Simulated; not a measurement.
**AuSb$_{2}$ under pressure: fit and missing row**

AuSb$_{2}$, Fm-3m, a = 6.837 Å. The structure is a COD entry; whether it is the stable form wasn't checked. The program: r2SCAN, PAW, 500 eV, Γ-centred 10×10×10 mesh on 3 atoms, Gaussian smearing 0.10 eV; no spin polarisation. Cell and atoms are relaxed at each pressure, and no other structure is tried, so the rows at high pressure may lie past a change of phase.

| V (Å³/atom) | P (GPa) |
| --- | --- |
| 18.977 | 59.96 |
| 21.321 | 29.96 |
| 23.229 | 14.98 |
| 24.509 | 7.99 |
| 25.720 | 2.99 |
| 26.638 | 0.00 |
| ? | -3.02 |

Problem. Take V0 = 26.638 Å³/atom, fit the third-order Birch–Murnaghan form to the other rows, and predict the missing volume.

Solution. With the Eulerian strain f = ½[(V0/V)^(2/3) − 1] and y = P/[3f(1 + 2f)^(5/2)], the form is the line y = B0 + 1.5 B0 (B0′ − 4) f. Rows (f, y): 0.12683, 89.6; 0.08001, 86.1; 0.04779, 83.2; 0.02855, 81.2; 0.01183, 79.5. Means f = 0.05900, y = 83.920; Σ(Δf)² = 0.008320, ΣΔfΔy = 0.7305; the slope is their ratio. y = 78.74 + 87.79 f GPa, so B0 = 78.7 GPa and B0′ = 4 + 2 × (87.79)/(3 × 78.74) = 4.74. P = -3.02 GPa is met at f = -0.01394 (y = 77.52), so V = V0 (1 + 2f)^(−3/2) = 27.792 Å³/atom. The run gave 27.810 Å³/atom, so the fit is 0.018 Å³/atom too low, 0.2 % of the span of the series, against an rms of 0.009 Å³/atom on the fitted rows. The row lies outside the fitted range. The points of y bend away from a line: a fourth-order term fitted to them gives P = -3.02 GPa at this row's volume (the line -3.06, the run -3.02).

The mesh isn't the same in all rows (10×10×10, 12×12×12). Spin–orbit coupling is left out, which can shift energies with elements as heavy as these.

Time and hardware: 7 of the runs behind this (inputs of 3 atoms) took 15 to 32 s of wall time each (median 19 s), on one thread of AMD EPYC 9R45 (Zen 5) or Arm Neoverse V1. For example: r2SCAN cell relaxation, 32 s. Launch command: `dft run input.yaml --threads 1 --pin off --max-ram 2560MiB --backend cpu --events-out ev --progress --plain --runs-dir out`. The hosts were shared with other jobs. The program was a development build.
